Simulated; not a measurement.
Input for the program (plane-wave DFT, PAW):

```yaml
crystal:
  lattice:
    - [3.1801934, 0.0, 0.0]
    - [0.0, 3.1801934, 0.0]
    - [0.0, 0.0, 3.1801934]
  atoms:
    - { symbol: Hf, position: [0.0, 0.0, 0.0] }
    - { symbol: Pt, position: [0.5, 0.5, 0.5] }
basis:
  ecutwfc: 500
kpoints:
  mp_grid: { grid: [14, 14, 14] }
hamiltonian:
  xc: r2scan
scf:
  occupations: { method: gaussian, width: 0.1 }
output:
  forces: true
  stress: true
  eigenvalues: true
```

Launched with
```bash
dft run input.yaml --threads 1 --pin off --max-ram 1331MiB --backend cpu --events-out ev --progress --plain --runs-dir out
```

Computed with DFT r2SCAN, scalar-relativistic, plane waves, PAW.

Abridged output (iterations and final results):

```
SCF iter   1: F=—  HF=-28271.487871 eV  |F-HF|=—  |Δ(HF+E_count)|=         —  Δρ=1.32e-2  dr2=7.57e-2  dr2_τ=5.79e-2  ethr=1.77e-3  ⟨swp⟩=5.4  Hψ=11944  notcnv=0
SCF iter   2: F=—  HF=-28271.502340 eV  |F-HF|=—  |Δ(HF+E_count)|=   1.45e-2  Δρ=5.84e-3  dr2=1.82e-2  dr2_τ=1.93e-3  ethr=1.72e-4  ⟨swp⟩=2.0  Hψ=6419  notcnv=0  defer=61
SCF iter   3: F=—  HF=-28271.501295 eV  |F-HF|=—  |Δ(HF+E_count)|=   1.04e-3  Δρ=3.06e-3  dr2=2.53e-3  dr2_τ=6.64e-4  ethr=4.14e-5  ⟨swp⟩=2.0  Hψ=4771  notcnv=0  defer=61
SCF iter   4: F=—  HF=-28271.501517 eV  |F-HF|=—  |Δ(HF+E_count)|=   2.22e-4  Δρ=1.65e-3  dr2=7.23e-4  dr2_τ=4.78e-5  ethr=5.75e-6  ⟨swp⟩=2.0  Hψ=4091  notcnv=0  defer=61
SCF iter   5: F=—  HF=-28271.501593 eV  |F-HF|=—  |Δ(HF+E_count)|=   7.61e-5  Δρ=3.57e-4  dr2=5.23e-5  dr2_τ=6.94e-6  ethr=1.64e-6  ⟨swp⟩=2.0  Hψ=5581  notcnv=0  defer=61
SCF iter   6: F=—  HF=-28271.501597 eV  |F-HF|=—  |Δ(HF+E_count)|=   4.00e-6  Δρ=1.03e-4  dr2=4.98e-6  dr2_τ=8.05e-7  ethr=1.19e-7  ⟨swp⟩=2.0  Hψ=5548  notcnv=0  defer=61
SCF iter   7: F=—  HF=-28271.501597 eV  |F-HF|=—  |Δ(HF+E_count)|=   3.30e-7  Δρ=2.33e-5  dr2=2.20e-7  dr2_τ=9.04e-9  ethr=1.13e-8  ⟨swp⟩=2.0  Hψ=3976  notcnv=0  defer=61
SCF iter   8: F=-28271.501597 eV  HF=-28271.501597 eV  |F-HF|=5.86e-10  |Δ(HF+E_count)|=   1.19e-8  Δρ=3.51e-6  dr2=3.04e-9  dr2_τ=2.04e-10  ethr=2.27e-10  ⟨swp⟩=6.6  Hψ=12751  notcnv=0
the search or the solves at the SCF's close seem to have found levels that the self-consistency loop had missed (the run counts 1). By its estimate they hold under 1e-12 electrons; where the run keeps them, the occupations were computed again with them
SCF 1 converged in 8 iterations: F = -28271.501597 eV  dr2 = 3.04e-9
SCF converged after 8 iterations
Free energy (F): -28271.501597 eV
Harris-Foulkes:  -28271.501597 eV  (|F-HF|=5.86e-10)
Internal energy: -28271.494684 eV  (E = F + TS)
E sigma→0 (E₀):  -28271.498140 eV
Entropy (-TS):   -0.006913 eV (-3.457 meV/atom)
Fermi energy:    25.780153 eV
--- Per-component energies (eV) ---
  E_band       = 39.609955
  E_kinetic    = 1073.125436
  E_local      = -5901.442052  (includes V_loc(G=0)·N_el)
  E_nonlocal   = -1046.896050
  E_hartree    = 2699.502086
  E_xc         = -538.791390
  E_vxc        = -639.149931  (∫ρ·V_xc dr)
  E_paw        = -16434.208105  (= ΣΔE_a)
  E_vpaw       = 1118.135006  (= ΣTr[D̂ρ^β])
  E_aug_tail   = 0.000137  (compensation charges beyond the density's cutoff)
  E_vtau       = 36.833784  (kinetic-family band-sum trace: ∫τ·v_τ [+ j·A + Jᵃ·Aᵃ] dr)
  E_ewald      = -8122.874774
  E_core_change = 0.090027  (= ΣΔE_core)
  E_smearing   = -0.006913  (= −TS)
--- Forces (eV/Å), atoms counted from 1 ---
  atom   1  Hf     0.00000000     0.00000000     0.00000000
  atom   2  Pt     0.00000000     0.00000000     0.00000000
--- Stress (GPa, compression-positive) ---
       31.270502       0.000000       0.000000
        0.000000      31.270502       0.000000
        0.000000       0.000000      31.270502
  P = ⅓ Tr σ = 31.2705 GPa (312.705 kbar)
--- Band table (eV; the first three rows and the last of 120) ---
  k-point 0: bands = ["-75.6175", "-38.4048", "-29.2448", "-29.2448", "-29.2448", "-6.2836", "-6.2836", "-6.2836", "13.2177", "13.2177", "13.2177", "13.2351", "13.2351", "13.2351", "13.2447", "15.2710", "18.6370", "18.6370", "21.7883", "21.7883", "21.7883", "27.0990", "27.0990", "31.3019", "31.3019", "31.3019", "33.5682"]
  k-point 1: bands = ["-75.6174", "-38.4039", "-29.2474", "-29.2445", "-29.2445", "-6.3092", "-6.2827", "-6.2827", "13.2155", "13.2184", "13.2184", "13.2323", "13.2353", "13.2353", "13.2433", "15.3970", "18.6887", "18.7248", "21.7726", "21.7726", "21.8162", "26.9653", "27.1368", "30.6558", "30.6558", "31.2254", "33.1273"]
  k-point 2: bands = ["-75.6172", "-38.4014", "-29.2548", "-29.2436", "-29.2436", "-6.3803", "-6.2801", "-6.2801", "13.2094", "13.2196", "13.2196", "13.2247", "13.2367", "13.2367", "13.2395", "15.7665", "18.8399", "18.9732", "21.7310", "21.7310", "21.8961", "26.5920", "27.1995", "29.5894", "29.5894", "31.0123", "32.1552"]
  k-point 119: bands = ["-75.6124", "-38.3409", "-29.2943", "-29.2943", "-29.2943", "-6.6615", "-6.6615", "-6.6615", "13.2013", "13.2173", "13.2173", "13.2173", "13.2514", "13.2514", "13.2514", "20.4295", "20.4295", "20.4295", "22.6822", "22.6822", "22.6822", "23.6121", "23.6121", "28.6479", "32.1482", "32.1482", "35.5556"]
```

The calculation finished and met its thresholds.

Spin–orbit coupling is left out, which can shift energies with elements as heavy as these.

Time and hardware: the r2SCAN single point behind this (2 atoms in its input) took 18 s on one thread (processor not recorded). The program was a development build.
